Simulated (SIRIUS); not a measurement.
# MnAu (Pm-3m) in SIRIUS: a series of runs

Aim: see how the results for MnAu move with the level of theory and the settings. Levels: PBE, PBEsol. Tasks: single point.

Program: SIRIUS 7.10.0. These are calculated values, not measurements. Logs are shortened: lines on timing, memory, paths and dates and some standing lists are left out, and cuts for length are marked. The log counts tension as positive stress, the text compression.

## Step 1: Starting point

Symmetry: Pm-3m, No. 221, cubic system. The conventional cell has a = 3.208 Å, b = 3.208 Å, c = 3.208 Å, α = 90.00°, β = 90.00°, γ = 90.00°. Around Au (site symmetry m-3m) lie 8 Mn at 2.78 Å. Mn (site symmetry m-3m) is surrounded by 8 Au at 2.78 Å.

The cell comes from a database or a generator and needn't be the stable form of this composition.

## Step 2: Single point, PBE, collinear spin, ferromagnetic start

Contents of sirius.json:

```json
{
  "control": {
    "processing_unit": "cpu",
    "verbosity": 2,
    "num_bands_to_print": 26,
    "print_forces": true,
    "print_stress": true
  },
  "parameters": {
    "electronic_structure_method": "pseudopotential",
    "xc_functionals": ["XC_GGA_X_PBE", "XC_GGA_C_PBE"],
    "gk_cutoff": 9.8,
    "pw_cutoff": 19.6,
    "ngridk": [8, 8, 8],
    "shiftk": [0, 0, 0],
    "smearing": "fermi_dirac",
    "smearing_width": 0.0018374661,
    "num_bands": 26,
    "num_mag_dims": 1,
    "num_dft_iter": 100,
    "energy_tol": 1e-08,
    "density_tol": 1e-06
  },
  "iterative_solver": {
    "type": "davidson",
    "min_tolerance": 1e-10
  },
  "mixer": {
    "type": "anderson",
    "beta": 0.5,
    "max_history": 8
  },
  "settings": {
    "tol_ne": 1e-10,
    "smooth_initial_mag": true
  },
  "unit_cell": {
    "lattice_vectors": [
      [6.061784226358, 0.0, 0.0],
      [0.0, 6.061784226358, 0.0],
      [0.0, 0.0, 6.061784226358]
    ],
    "atom_coordinate_units": "lattice",
    "atom_types": ["Au", "Mn"],
    "atom_files": {
      "Mn": "Mn.json",
      "Au": "Au.json"
    },
    "atoms": {
      "Au": [
        [0.0, 0.0, 0.0, 0.0, 0.0, 0.0]
      ],
      "Mn": [
        [0.5, 0.5, 0.5, 0.0, 0.0, 4.0]
      ]
    }
  }
}
```

Potentials or basis: PseudoDojo 0.4.1 PBE standard (scalar relativistic).

The run is started by

```sh
upf_to_json Mn.upf
upf_to_json Au.upf
OMP_NUM_THREADS=1 sirius.scf --input=sirius.json --output=out.json --task=0
```

Standard output:

```text
[info] SIRIUS version : 7.10.0
[info] number of MPI ranks           : 1
[info] MPI grid                      : 1 1
[info] maximum number of OMP threads : 1
[fft] FFT context for density and potential
[fft] =====================================
[fft]   comm size                             : 1
[fft]   plane wave cutoff                     : 19.6
[fft]   grid size                             : 40 40 40   total : 64000
[fft]   grid limits                           : -19 20   -19 20   -19 20
[fft]   number of G-vectors within the cutoff : 14177
[fft]   local number of G-vectors             : 14177
[fft]   number of G-shells                    : 774
[fft] FFT context for coarse grid
[fft] =====================================
[fft]   comm size                             : 1
[fft]   plane wave cutoff                     : 19.6
[fft]   grid size                             : 40 40 40   total : 64000
[fft]   grid limits                           : -19 20   -19 20   -19 20
[fft]   number of G-vectors within the cutoff : 14177
[fft]   local number of G-vectors             : 14177
[fft]   number of G-shells                    : 774
[unit cell] lattice vectors
[unit cell]   a1 :       6.0617842264      0.0000000000      0.0000000000
[unit cell]   a2 :       0.0000000000      6.0617842264      0.0000000000
[unit cell]   a3 :       0.0000000000      0.0000000000      6.0617842264
[unit cell] reciprocal lattice vectors
[unit cell]   b1 :       1.0365240782      0.0000000000      0.0000000000
[unit cell]   b2 :       0.0000000000      1.0365240782      0.0000000000
[unit cell]   b3 :       0.0000000000      0.0000000000      1.0365240782
[unit cell] unit cell volume :       222.74164353 [a.u.^3]
[unit cell] 1/sqrt(omega)    :         0.06700378
[unit cell] MT volume        :         0.00000000 ( 0.00%)
[unit cell] IT volume        :       222.74164353 (100.00%)
[unit cell] number of atom types : 2
[unit cell] type id : 0 symbol : Au mt_radius :  13.550000 num_atoms : 1
[unit cell] type id : 1 symbol : Mn mt_radius :  14.630000 num_atoms : 1
[unit cell] total number of atoms : 2
[unit cell] number of symmetry classes : 2
[unit cell] number of PAW atoms : 0
[unit cell] atom id  type id  class id             position                      vector_field
[unit cell] ------------------------------------------------------------------------------------------
[unit cell]      0        0        0      0.00000   0.00000   0.00000      0.00000   0.00000   0.00000
[unit cell]      1        1        1      0.50000   0.50000   0.50000      0.00000   0.00000   4.00000
[unit cell] atom id         position (Cartesian, a.u.)
[unit cell] ---------------------------------------------
[unit cell]      0       0.000000    0.000000    0.000000
[unit cell]      1       3.030892    3.030892    3.030892
[unit cell] class id : 0 atom id : 0
[unit cell] class id : 1 atom id : 1
[unit cell] minimum bond length:     5.249659
[unit cell] total number of pseudo wave-functions: 20
[sym] space group number   : 221
[sym] international symbol : Pm-3m
[sym] Hall symbol          : -P 4 2 3
[... 482 lines left out ...]
[find] Charges and magnetic moments
[find] --------------------------------------------------------------------------------
[find] atom                moment                |moment|
[find] --------------------------------------------------------------------------------
[find]    0 [  0.00000,   0.00000,   0.10019]    0.100192
[find]    1 [  0.00000,   0.00000,   3.88273]    3.882733
[find] total charge          : 34.000000
[find] total moment          : [  0.00000,   0.00000,   4.12593], magnitude : 4.125927
[find] Energy
[find] --------------------------------------------------------------------------------
[find] valence_eval_sum               :     -17.66937597
[find] <rho|V^{XC}>                   :     -34.60802741
[find] <rho|E^{XC}>                   :     -44.40364329
[find] <mag|B^{XC}>                   :      -0.31328060
[find] <rho|V^{H}>                    :     110.24840109
[find] one-electron contribution      :     -92.99646904 (Ha),    -185.99293808 (Ry)
[find] hartree contribution           :      55.12420054
[find] xc contribution                :     -44.40364329
[find] ewald contribution             :    -174.84619600
[find] PAW contribution               :       0.00000000
[find] smearing (-TS)                 :      -0.00039950
[find] SCF correction                 :      -0.00000006
[find] Total energy                   :    -257.12210784 (Ha),    -514.24421568 (Ry)
[find] Free energy (E-TS)             :    -257.12250733 (Ha),    -514.24501467 (Ry)
[find] band gap (eV)                  :       0.00000000
[find] Efermi                         :       0.64319010
[ground_state] === stress tensor components [kbar] ===
[ground_state] === stress_kin ===
[ground_state] -80077.137783    0.000000    0.000000
[ground_state]     0.000000-80077.137783   -0.000000
[ground_state]     0.000000   -0.000000-80077.137783
[ground_state] === stress_har ===
[ground_state] -24270.416830    0.000000   -0.000000
[ground_state]     0.000000-24270.416830    0.000000
[ground_state]    -0.000000    0.000000-24270.416830
[ground_state] === stress_ewald ===
[ground_state] 76982.341989    0.000000    0.000000
[ground_state]     0.00000076982.341989   -0.000000
[ground_state]     0.000000   -0.00000076982.341989
[ground_state] === stress_vloc ===
[ground_state] 12042.727913    0.000000   -0.000000
[ground_state]     0.00000012042.727913    0.000000
[ground_state]    -0.000000    0.00000012042.727913
[ground_state] === stress_xc ===
[ground_state] -11934.847946    0.000000    0.000000
[ground_state]     0.000000-11934.847946    0.000000
[ground_state]     0.000000    0.000000-11934.847946
[ground_state] === stress_core ===
[ground_state] 26650.817558    0.000000    0.000000
[ground_state]     0.00000026650.817558    0.000000
[ground_state]     0.000000    0.00000026650.817558
[ground_state] === stress_nonloc ===
[ground_state]   593.166117    0.000000    0.000000
[ground_state]     0.000000  593.166117    0.000000
[ground_state]     0.000000    0.000000  593.166117
[ground_state] === stress_us_nl ===
[ground_state]   593.166117    0.000000    0.000000
[ground_state]     0.000000  593.166117    0.000000
[ground_state]     0.000000    0.000000  593.166117
[ground_state] === stress_total ===
[ground_state]   -13.348982    0.000000    0.000000
[ground_state]     0.000000  -13.348982   -0.000000
[ground_state]     0.000000   -0.000000  -13.348982
[ground_state] ==== total Forces in Ha/bohr =====
[ground_state] atom:    0, force:       0.0000000      0.0000000      0.0000000
[ground_state] atom:    1, force:       0.0000000      0.0000000      0.0000000
[ground_state] ==== ultrasoft contribution from Qij =====
[ground_state] atom:    0, force:       0.0000000      0.0000000      0.0000000
[ground_state] atom:    1, force:       0.0000000      0.0000000      0.0000000
[ground_state] ==== non-local contribution from Beta-projector =====
[ground_state] atom:    0, force:       0.0000000      0.0000000      0.0000000
[ground_state] atom:    1, force:       0.0000000      0.0000000      0.0000000
[ground_state] ==== contribution from local potential =====
[ground_state] atom:    0, force:       0.0000000      0.0000000      0.0000000
[ground_state] atom:    1, force:       0.0000000      0.0000000      0.0000000
[ground_state] ==== contribution from core density =====
[ground_state] atom:    0, force:       0.0000000      0.0000000      0.0000000
[ground_state] atom:    1, force:       0.0000000      0.0000000      0.0000000
[ground_state] ==== Ewald forces from ions =====
[ground_state] atom:    0, force:       0.0000000      0.0000000      0.0000000
[ground_state] atom:    1, force:       0.0000000      0.0000000      0.0000000
[~DFT_ground_state] local op. applied: 89098
[~DFT_ground_state] evp. work count: 13809.8
[~DFT_ground_state] number of iterative solver steps: 2840
```

Run time: 3.2 min. Hardware: 1 thread of Arm Neoverse V2, shared host; peak memory 0.48 GiB.

What came out:

```
Free energy            : -6996.6599 eV
Pressure               : 1.3 GPa
Band gap on the k mesh : none (metal or under the smearing width)
Net moment             : 4.13 μB per cell
Absolute moment        : 4.29 μB per cell
```

## Step 3: Single point, PBEsol, collinear spin, ferromagnetic start

Changes to sirius.json since step 2:

```diff
@@ -10,3 +10,3 @@
     "electronic_structure_method": "pseudopotential",
-    "xc_functionals": ["XC_GGA_X_PBE", "XC_GGA_C_PBE"],
+    "xc_functionals": ["XC_GGA_X_PBE_SOL", "XC_GGA_C_PBE_SOL"],
     "gk_cutoff": 9.8,
@@ -25,3 +25,4 @@
     "type": "davidson",
-    "min_tolerance": 1e-10
+    "min_tolerance": 1e-09,
+    "tolerance_scale": [0.1, 0.25]
   },
@@ -34,2 +35,3 @@
     "tol_ne": 1e-10,
+    "pseudo_grid_cutoff": 6.5,
     "smooth_initial_mag": true
```

Potentials or basis: PseudoDojo 0.4.1 PBEsol standard (scalar relativistic).

The run is started by

```sh
upf_to_json Mn.upf
upf_to_json Au.upf
OMP_NUM_THREADS=1 sirius.scf --input=sirius.json --output=out.json --task=0
```

Run time: 7.4 min. Hardware: 1 thread of Arm Neoverse N1, shared host; peak memory 0.48 GiB.

The run converged. Its results:

```
Free energy            : -6971.6510 eV
Pressure               : -5.6 GPa
Band gap on the k mesh : none (metal or under the smearing width)
Net moment             : 4.10 μB per cell
Absolute moment        : 4.25 μB per cell
```
